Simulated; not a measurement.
Theory: DFT PBE, scalar-relativistic, plane waves, PAW.

Structure of YF3:

```
Y F
1.0
     6.18926    0.00000    0.00000
     0.00000    6.92629    0.00000
     0.00000    0.00000    4.82784
Y F
4 12
Direct
  0.36408 0.25000 0.03701
  0.13592 0.75000 0.53701
  0.86408 0.25000 0.46299
  0.63592 0.75000 0.96299
  0.53764 0.25000 0.63571
  0.96236 0.75000 0.13571
  0.03764 0.25000 0.86429
  0.46236 0.75000 0.36429
  0.15995 0.06434 0.34601
  0.34005 0.93566 0.84601
  0.65995 0.43566 0.15399
  0.84005 0.56434 0.65399
  0.84005 0.93566 0.65399
  0.65995 0.06434 0.15399
  0.34005 0.56434 0.84601
  0.15995 0.43566 0.34601
```

Settings: cutoff 420 eV, Γ-centred mesh 4×4×6 on the computed 16-atom cell, Gaussian smearing of 0.02 eV; no spin polarisation.

Levels along Γ–X–S–Y–Γ–Z–U–R–T–Z | X–U | Y–T | S–R, in eV from a zero inside the gap, sorted by energy at each point. Points in fractions of the primitive reciprocal vectors: Γ (0.000 0.000 0.000), X (0.500 0.000 0.000), S (0.500 0.500 0.000), Y (0.000 0.500 0.000), Z (0.000 0.000 0.500), U (0.500 0.000 0.500), R (0.500 0.500 0.500), T (0.000 0.500 0.500).
```tsv
point	k (1/Å, with 2π)	band 61	band 62	band 63	band 64	band 65	band 66	band 67
Γ	0.000	-4.01	-3.98	-3.88	-3.85	3.81	4.10	4.17
-	0.102	-4.02	-3.98	-3.88	-3.85	3.84	4.11	4.16
-	0.203	-4.04	-3.97	-3.90	-3.86	3.89	4.13	4.15
-	0.305	-4.06	-3.96	-3.92	-3.88	3.93	4.09	4.20
-	0.406	-4.08	-3.96	-3.95	-3.91	3.96	4.04	4.24
X	0.508	-4.02	-4.02	-3.93	-3.93	4.00	4.00	4.28
-	0.598	-4.02	-4.02	-3.94	-3.94	4.00	4.00	4.27
-	0.689	-4.04	-4.04	-3.98	-3.98	4.01	4.01	4.24
-	0.780	-4.05	-4.05	-4.02	-4.02	4.04	4.04	4.20
-	0.870	-4.06	-4.06	-4.05	-4.05	4.07	4.07	4.16
S	0.961	-4.06	-4.06	-4.06	-4.06	4.11	4.11	4.11
-	1.063	-4.07	-4.07	-4.04	-4.04	4.07	4.07	4.16
-	1.164	-4.08	-4.08	-4.02	-4.02	4.04	4.04	4.22
-	1.266	-4.09	-4.09	-4.00	-4.00	4.02	4.02	4.27
-	1.367	-4.11	-4.11	-3.99	-3.99	4.01	4.01	4.30
Y	1.469	-4.11	-4.11	-3.99	-3.99	4.00	4.00	4.31
-	1.560	-4.16	-4.05	-4.02	-3.96	3.98	4.03	4.25
-	1.650	-4.12	-4.07	-3.98	-3.96	3.94	4.05	4.21
-	1.741	-4.08	-3.98	-3.96	-3.93	3.88	4.07	4.18
-	1.832	-4.04	-3.97	-3.89	-3.88	3.83	4.09	4.17
Γ	1.922	-4.01	-3.98	-3.88	-3.85	3.81	4.10	4.17
-	2.053	-4.09	-3.99	-3.87	-3.85	3.87	4.10	4.15
-	2.183	-4.24	-4.01	-3.84	-3.84	3.98	4.08	4.10
-	2.313	-4.26	-4.06	-3.83	-3.82	3.99	4.00	4.11
-	2.443	-4.25	-4.12	-3.81	-3.81	3.90	3.93	4.19
Z	2.573	-4.19	-4.19	-3.81	-3.81	3.88	3.88	4.26
-	2.675	-4.18	-4.18	-3.81	-3.81	3.89	3.89	4.27
-	2.776	-4.17	-4.17	-3.81	-3.81	3.90	3.90	4.27
-	2.878	-4.14	-4.14	-3.82	-3.82	3.92	3.92	4.27
-	2.979	-4.12	-4.12	-3.82	-3.82	3.94	3.94	4.26
U	3.081	-4.12	-4.12	-3.83	-3.83	3.95	3.95	4.26
-	3.171	-4.13	-4.13	-3.84	-3.84	3.96	3.96	4.25
-	3.262	-4.17	-4.17	-3.87	-3.87	3.98	3.98	4.24
-	3.353	-4.20	-4.20	-3.93	-3.93	4.02	4.02	4.21
-	3.443	-4.17	-4.17	-4.00	-4.00	4.07	4.07	4.17
R	3.534	-4.08	-4.08	-4.08	-4.08	4.13	4.13	4.13
-	3.636	-4.10	-4.10	-4.07	-4.07	4.09	4.09	4.16
-	3.737	-4.12	-4.12	-4.05	-4.05	4.06	4.06	4.18
-	3.839	-4.15	-4.15	-4.04	-4.04	4.03	4.03	4.20
-	3.940	-4.17	-4.17	-4.03	-4.03	4.01	4.01	4.21
T	4.042	-4.18	-4.18	-4.03	-4.03	4.00	4.00	4.22
-	4.133	-4.21	-4.21	-3.98	-3.98	3.99	3.99	4.22
-	4.223	-4.23	-4.23	-3.91	-3.91	3.96	3.96	4.24
-	4.314	-4.21	-4.21	-3.86	-3.86	3.92	3.92	4.25
-	4.405	-4.20	-4.20	-3.82	-3.82	3.89	3.89	4.26
Z	4.495	-4.19	-4.19	-3.81	-3.81	3.88	3.88	4.26
X	4.495	-4.02	-4.02	-3.93	-3.93	4.00	4.00	4.28
-	4.625	-4.03	-4.03	-3.92	-3.92	4.01	4.01	4.27
-	4.756	-4.06	-4.06	-3.88	-3.88	4.01	4.01	4.25
-	4.886	-4.09	-4.09	-3.85	-3.85	3.99	3.99	4.25
-	5.016	-4.11	-4.11	-3.83	-3.83	3.96	3.96	4.25
U	5.146	-4.12	-4.12	-3.83	-3.83	3.95	3.95	4.26
Y	5.146	-4.11	-4.11	-3.99	-3.99	4.00	4.00	4.31
-	5.276	-4.16	-4.16	-3.98	-3.98	4.02	4.02	4.30
-	5.406	-4.15	-4.15	-3.99	-3.99	4.05	4.05	4.27
-	5.537	-4.11	-4.11	-4.03	-4.03	4.06	4.06	4.23
-	5.667	-4.14	-4.14	-4.04	-4.04	4.02	4.02	4.22
T	5.797	-4.18	-4.18	-4.03	-4.03	4.00	4.00	4.22
S	5.797	-4.06	-4.06	-4.06	-4.06	4.11	4.11	4.11
-	5.927	-4.07	-4.07	-4.07	-4.07	4.12	4.12	4.12
-	6.057	-4.09	-4.09	-4.09	-4.09	4.13	4.13	4.13
-	6.187	-4.10	-4.10	-4.10	-4.10	4.14	4.14	4.14
-	6.317	-4.09	-4.09	-4.09	-4.09	4.13	4.13	4.13
R	6.447	-4.08	-4.08	-4.08	-4.08	4.13	4.13	4.13
```

Cost: 1 run of about 4.6 core-minutes, on Arm Neoverse V1 (shared hosts).